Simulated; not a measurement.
# Na2Te: band structure with PBEsol

The system is Na2Te.

```
Te Na
1.0
     0.00000    3.65700    3.65700
     3.65700    0.00000    3.65700
     3.65700    3.65700    0.00000
Te Na
1 2
Direct
  0.00000 0.00000 0.00000
  0.75000 0.75000 0.75000
  0.25000 0.25000 0.25000
```

- Program: an electronic-structure code
- Task: band structure
- Functional: PBEsol
- Potentials or basis: built-in PAW
- Cutoff: 420 eV (not typed: the program's choice for these potentials)
- k mesh: 6 × 6 × 6
- Occupations: fermi-dirac, width 0.05 eV
- Spin: no spin polarisation
- Path: [["G", "X", "W", "K", "G", "L", "U", "W", "L", "K"], ["U", "X"]]
- Points for each segment of the path: 14

* Pressure: -0.5 GPa
* Band gap on the k mesh: 1.95 eV, direct
* Band gap along the path: 1.95 eV, direct

Levels at the corners of the path, in eV from the valence-band top:
| point | band 14 | band 15 | band 16 | band 17 | band 18 | band 19 | band 20 | band 21 |
| --- | --- | --- | --- | --- | --- | --- | --- | --- |
| Γ | -9.19 | 0.00 | 0.00 | 0.00 | 1.95 | 5.67 | 5.67 | 5.67 |
| X | -8.90 | -1.66 | -0.59 | -0.59 | 2.95 | 4.09 | 7.63 | 8.15 |
| W | -8.90 | -1.21 | -1.21 | -0.73 | 4.02 | 5.62 | 5.65 | 5.65 |
| K | -8.90 | -1.42 | -1.10 | -0.47 | 3.54 | 4.93 | 6.67 | 6.98 |
| Γ | -9.19 | 0.00 | 0.00 | 0.00 | 1.95 | 5.67 | 5.67 | 5.67 |
| L | -8.97 | -1.80 | -0.19 | -0.19 | 3.40 | 5.41 | 5.41 | 5.87 |
| U | -8.90 | -1.42 | -1.10 | -0.47 | 3.54 | 4.93 | 6.67 | 6.98 |
| W | -8.90 | -1.21 | -1.21 | -0.73 | 4.02 | 5.62 | 5.65 | 5.65 |
| L | -8.97 | -1.80 | -0.19 | -0.19 | 3.40 | 5.41 | 5.41 | 5.87 |
| K | -8.90 | -1.42 | -1.10 | -0.47 | 3.54 | 4.93 | 6.67 | 6.98 |
| U | -8.90 | -1.42 | -1.10 | -0.47 | 3.54 | 4.93 | 6.67 | 6.98 |
| X | -8.90 | -1.66 | -0.59 | -0.59 | 2.95 | 4.09 | 7.63 | 8.15 |

Wall time 4.7 s on 2 threads of Arm Neoverse V1 (shared host), peak memory 0.43 GiB.

Caveat: spin-orbit coupling is left out, which moves the levels of the heavy elements; the PAW data sets come from PBE, with cores solved anew for the run's functional, which leaves a small shift of forces and pressure. Expect the measured gap to be larger: semilocal functionals such as PBEsol lack the derivative discontinuity.
